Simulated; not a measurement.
**How far is PAW off for LaTe?**

```xyz
2
Lattice="0.0000 3.2471 3.2471 3.2471 0.0000 3.2471 3.2471 3.2471 0.0000" Properties=species:S:1:pos:R:3 pbc="T T T"
La    0.0000    0.0000    0.0000
Te    3.2471    3.2471    3.2471
```

Atom numbers follow the list: La1, Te2.

Conventional cell: a = 6.494 Å, b = 6.494 Å, c = 6.494 Å, α = 90.00°, β = 90.00°, γ = 90.00°. La (atom 1) is surrounded by 6 Te at 3.25 Å. Te (atom 2) is surrounded by 6 La at 3.25 Å.

Structure from Materials Project entry mp-1560 (possibly hypothetical), not relaxed further.

Spin–orbit coupling is left out, though it moves levels of the heavy atoms by tenths of an eV or more.

Levels of theory: DFT, r2SCAN, PAW with the program's default frozen-core files, scalar-relativistic; DFT, r2SCAN, all-electron PAW with datasets made for the crystal, scalar-relativistic; DFT, r2SCAN, all-electron LAPW, scalar-relativistic.

For PAW: a Γ-centred 9×9×9 k mesh, Fermi–Dirac smearing of 0.05 eV, cutoff 500 eV, no spin polarisation; the PAW files were made with PBE, and the program remakes their frozen cores for this functional. The crystal-made all-electron datasets (AE datasets) take a cutoff of 260 eV at this cell. LAPW targets a basis error of 1 meV/atom. The runs share mesh, smearing and spin set-up. Plane-wave (PAW) pressures include the program's estimate of the Pulay term.

Stress and pressure are positive in compression.

Levels count from the Fermi level.

| quantity | PAW | AE datasets | LAPW |
| --- | --- | --- | --- |
| pressure (GPa) | -0.01 | 0.02 | 0.02 |
| highest filled level at Γ (eV) | -0.030 | -0.033 | -0.033 |
| highest filled level at L (eV) | -4.267 | -4.269 | -4.269 |
| lowest empty level at L (eV) | ? | 0.860 | 0.860 |
| highest filled level at X (eV) | -1.608 | -1.611 | -1.611 |
| lowest empty level at X (eV) | ? | 1.330 | 1.330 |

Question: What belongs in the row "lowest empty level at X (eV)", column "PAW"?

Answer: 1.308.

Question: Fill in "PAW" for the row "lowest empty level at L (eV)".

Answer: 0.846.

Timing: 3 timed runs behind this (inputs of 2 atoms) took 24 to 34 s of wall time each, on one thread of Arm Neoverse V1. Launch command: `dft run input.yaml --threads 1 --pin off --max-ram 2048MiB --backend cpu --events-out ev --progress --plain --runs-dir out`. The hosts were shared with other jobs. The program was a development build.
